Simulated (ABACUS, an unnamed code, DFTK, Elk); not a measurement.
**Fitting the PBE energy curve of GaAs**

It takes space group F-43m (No. 216, cubic). The conventional cell has a = 5.654 Å, b = 5.654 Å, c = 5.654 Å, α = 90.00°, β = 90.00°, γ = 90.00°. As (site symmetry -43m) is surrounded by 4 Ga at 2.45 Å. Ga (site symmetry -43m) is surrounded by 4 As at 2.45 Å.

The cell was scaled at fixed shape and fractions and run with Elk, all-electron APW+lo, large basis; PBE, k mesh 8 × 8 × 8 on the cell of 2 atoms, fermi-dirac occupations of 0.05 eV, no spin polarisation, no spin-orbit coupling. Energies are those that the program minimises, any entropy of the smearing included.

```csv
V (Å³/atom),energy over the lowest row (meV/atom)
21.2342,59.88
21.6860,?
22.1378,22.03
22.5896,10.54
23.0414,3.36
23.4932,0.00
23.9450,0.04
```

Task: Fit the third-order Birch-Murnaghan form, give V0, B0 and B′, and predict the energy left open.

Result: With y = (V0/V)^(2/3), E = E0 + (9 V0 B0/16) [(y - 1)³ B′ + (y - 1)² (6 - 4y)]. Least squares through the rows shown give V0 = 23.7097 Å³/atom, E0 = -0.39 meV, B0 = 60.29 GPa (1 eV/Å³ = 160.218 GPa) and B′ = 4.83, with a largest miss of 0.02 meV. At V = 21.6860 the form with these constants gives 38.26 meV; the run gave 38.31 meV an atom. Other set-ups at this level, from all their volumes (Å³/atom, GPa): ABACUS, PseudoDojo NC SR 0.4.1 PBE standard, plane waves: V0 23.740, B0 60.51; the unnamed code, unnamed-code PAW (earlier soft set): V0 23.710, B0 60.45; the unnamed code, SPMS NC: V0 23.762, B0 61.27; DFTK, PseudoDojo SR PBE 0.4.1 standard (PBE): V0 23.742, B0 60.5. Measured volume: 22.58 Å³/atom at 300 K (pmc:10405594, doi:10.1107/S1600576723004302), so the fit lies +5.0 % from it. The runs are for a static lattice.

Wall-clock times with 2 atoms in the input: PBE equation of state in the unnamed code (2 runs), 14 to 17 s each on 1 to 2 threads. They ran on various Arm Neoverse and Intel Xeon processors. The hosts were shared, and the unnamed code was a development build.
